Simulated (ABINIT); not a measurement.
BiO:

```
CELL_PARAMETERS angstrom
1.99990 1.15464 3.12233
-1.99990 1.15464 3.12233
0.00000 -2.30928 3.12233
ATOMIC_POSITIONS crystal
Bi 0.00727 0.00727 0.00727
O 0.26773 0.26773 0.26773
```

The cell comes from a database or a generator and needn't be the stable form of this composition.

```yaml
Program: ABINIT 10.8.3 (patched build)
Task: single point
Functional: PBEsol
Potentials_or_basis: PseudoDojo NC SR PBEsol v0.4.1 standard
Cutoff: 1143 eV
k_mesh: 8 × 8 × 8
Occupations: fermi-dirac, width 0.05 eV
Spin: no spin polarisation
```

On this cell: pressure -2.6 GPa; largest force 0.035 eV/Å; band gap on the k mesh none (metal or under the smearing width).

The same run follows on a disturbed copy (atoms moved at random, drawn with an rms of 0.05 Å):

```
Bi O
1.0
     1.99990    1.15464    3.12233
    -1.99990    1.15464    3.12233
     0.00000   -2.30928    3.12233
Bi O
1 1
Direct
  0.01275 0.01341 0.99617
  0.26991 0.27340 0.26041
```

Question: What does the disturbed cell give?

Answer: The energy (extrapolated to zero smearing) moves by +0.1 meV/atom; pressure -2.6 GPa; largest force 0.040 eV/Å; band gap on the k mesh none (metal or under the smearing width).

Forces in eV/Å, atoms in the order of the input:
```
Bi  -0.007 -0.017  0.036
O    0.007  0.017 -0.036
```

Stress tensor (GPa, compression positive):
```
-2.71 -0.03 -0.04
-0.03 -2.54 -0.10
-0.04 -0.10 -2.55
```

Caveats: spin-orbit coupling is left out, which moves the levels of the heavy elements; an odd number of electrons without spin polarisation forces a metal; a magnetic or distorted state may lie lower.

Timing: of two timed runs behind this (PBEsol single point; inputs of 2 atoms), the shorter needed 2.5 min of wall time and the longer 8.1 min, on one thread of Arm Neoverse V2. Launch command: `abinit run.abi > log 2>&1`. The hosts were shared with other jobs, which can slow a run.
